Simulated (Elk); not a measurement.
CuCl:

```
Cu Cl
1.0
     1.91716    1.10687    3.06856
    -1.91716    1.10687    3.06856
     0.00000   -2.21374    3.06856
Cu Cl
1 1
Direct
  0.98729 0.98729 0.98729
  0.24571 0.24571 0.24571
```

The cell is a database's computed one.

Base run:

- Program: Elk 11.2.3 (patched build)
- Functional: TB-mBJ
- Potentials or basis: APW+lo
- rgkmax: 8
- k mesh: 9 × 9 × 9
- Occupations: fermi-dirac, width 0.05 eV
- Spin: no spin polarisation

Its results: band gap on the k mesh 1.74 eV, direct.

Q: The run is repeated on the same cell with these changes: functional from TB-mBJ to PBEsol. What comes out?

A: Band gap on the k mesh 0.43 eV, direct.

Caveats: some core charge leaks from the spheres; this is a model potential without an energy functional, so only levels have meaning (some runs).

Time and hardware: of two timed runs behind this (inputs of 2 atoms), the shorter took 2.1 min of wall time and the longer 18 min, on 2 threads of Arm Neoverse V1. The hosts were shared, so the times are rough.
